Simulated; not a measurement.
Input and command of a calculation (plane waves; scalar-relativistic PAW potentials unless the input names others):

```yaml
crystal:
  lattice:
    - [3.46791584, 0.0, 0.0]
    - [0.0, 3.46791584, 0.0]
    - [0.0, 0.0, 3.46791584]
  atoms:
    - { symbol: "Y", position: [0.0, 0.0, 0.0] }
    - { symbol: Zn, position: [0.5, 0.5, 0.5] }
basis:
  ecutwfc: 420
kpoints:
  mp_grid: { grid: [12, 12, 12] }
hamiltonian:
  xc: pbe
  hubbard: { sites: [{ species: "Y", l: d, u_eff: 5.0 }], double_counting: fll }
scf:
  occupations: { method: gaussian, width: 0.1 }
  convergence: { dr2_threshold: 1.0e-06 }
output:
  forces: true
  eigenvalues: true
  stress: true
```

```bash
dft run input.yaml --threads 1 --pin off --max-ram 2560MiB --backend cpu --events-out ev --progress --plain --runs-dir out
```

Abridged log:
```
Warning: scf.convergence.dr2_threshold = 1e-6 eV is looser than this run's default, which is 1e-7 eV or tighter. The error in the forces grows as the threshold's square root, so leave the key out unless less accurate forces are enough
Warning: output.stress: scf.convergence.dr2_threshold = 1e-6 eV is looser than the 2e-10 eV advised for a printed stress (1e-10 eV for each atom of the cell: 2). ...
Basis set: ecut = 420 eV, 799 PW (Γ), exchange–correlation on 48×48×48 points (8 copies of the dense FFT grid, shifted against one another)
Bands: 16, of which v1, the nominal top of the filled ones, is band 12 counted from 1 (11 counted from 0)
Symmetry: 48 space group operations
k-points: 84 of 1728
SCF iter   1: F=—  HF=-7163.790409 eV  |F-HF|=—  |Δ(HF+E_count)|=         —  Δρ=8.55e-2  dr2=2.18e0  ethr=3.10e-3  ⟨swp⟩=5.3  Hψ=6527  notcnv=0
SCF iter   2: F=—  HF=-7163.700721 eV  |F-HF|=—  |Δ(HF+E_count)|=   8.97e-2  Δρ=2.43e-2  dr2=1.22e-1  ethr=3.10e-3  ⟨swp⟩=2.0  Hψ=3007  notcnv=0  defer=10
SCF iter   3: F=—  HF=-7163.631606 eV  |F-HF|=—  |Δ(HF+E_count)|=   6.91e-2  Δρ=1.51e-2  dr2=9.56e-2  ethr=5.32e-4  ⟨swp⟩=2.1  Hψ=3015  notcnv=0  defer=13
SCF iter   4: F=—  HF=-7163.670608 eV  |F-HF|=—  |Δ(HF+E_count)|=   3.90e-2  Δρ=4.88e-3  dr2=1.06e-2  ethr=4.16e-4  ⟨swp⟩=2.1  Hψ=2390  notcnv=0  defer=13
SCF iter   5: F=—  HF=-7163.685705 eV  |F-HF|=—  |Δ(HF+E_count)|=   1.51e-2  Δρ=2.01e-3  dr2=2.04e-3  ethr=4.59e-5  ⟨swp⟩=2.6  Hψ=2813  notcnv=0  defer=12
SCF iter   6: F=—  HF=-7163.689109 eV  |F-HF|=—  |Δ(HF+E_count)|=   3.40e-3  Δρ=6.19e-4  dr2=1.22e-4  ethr=8.88e-6  ⟨swp⟩=2.2  Hψ=2198  notcnv=0  defer=12
SCF iter   7: F=—  HF=-7163.689482 eV  |F-HF|=—  |Δ(HF+E_count)|=   3.72e-4  Δρ=1.20e-4  dr2=3.43e-6  ethr=5.31e-7  ⟨swp⟩=2.6  Hψ=2223  notcnv=0  defer=12
SCF iter   8: F=-7163.689488 eV  HF=-7163.689489 eV  |F-HF|=3.15e-7  |Δ(HF+E_count)|=   7.22e-6  Δρ=3.87e-5  dr2=4.70e-7  ethr=4.35e-9  ⟨swp⟩=6.9  Hψ=6570  notcnv=0
SCF 1 converged in 8 iterations: F = -7163.689488 eV  dr2 = 4.70e-7
SCF converged after 8 iterations
Free energy (F): -7163.689488 eV
Harris-Foulkes:  -7163.689489 eV  (|F-HF|=3.15e-7)
Internal energy: -7163.683145 eV  (E = F + TS)
E sigma→0 (E₀):  -7163.686317 eV
Entropy (-TS):   -0.006343 eV (-3.172 meV/atom)
Fermi energy:    12.603849 eV
--- Forces (eV/Å), atoms counted from 1 ---
  atom   1  Y      0.00000000     0.00000000     0.00000000
  atom   2  Zn     0.00000000     0.00000000     0.00000000
--- Stress (GPa, compression-positive) ---
       14.308746       0.000000       0.000000
        0.000000      14.308746       0.000000
        0.000000       0.000000      14.308746
  P = ⅓ Tr σ = 14.3087 GPa (143.087 kbar)
Occupation matrices written to <dir>
```

Apart from outputs and empty bands, the input differs from a reference run on usual settings in hamiltonian.hubbard: not typed → {"sites": [{"species": "Y", "l": "d", "u_eff": 5.0}], "double_counting": "fll"}; scf.convergence.dr2_threshold: not typed → 1e-06. The reference, at the same geometry (not necessarily relaxed), gave pressure 6.85 GPa, largest force 0.000 eV/Å, no gap on the mesh. This run converged in 8 SCF iterations (reference: 8) with an energy at zero smearing 2.3 eV/atom above the reference's (the Hamiltonian itself differs), pressure 14.31 GPa, largest force 0.000 eV/Å, no gap on the mesh.

The run took 5.4 s on 1 thread of Arm Neoverse V1 (shared host), peak memory 0.36 GiB.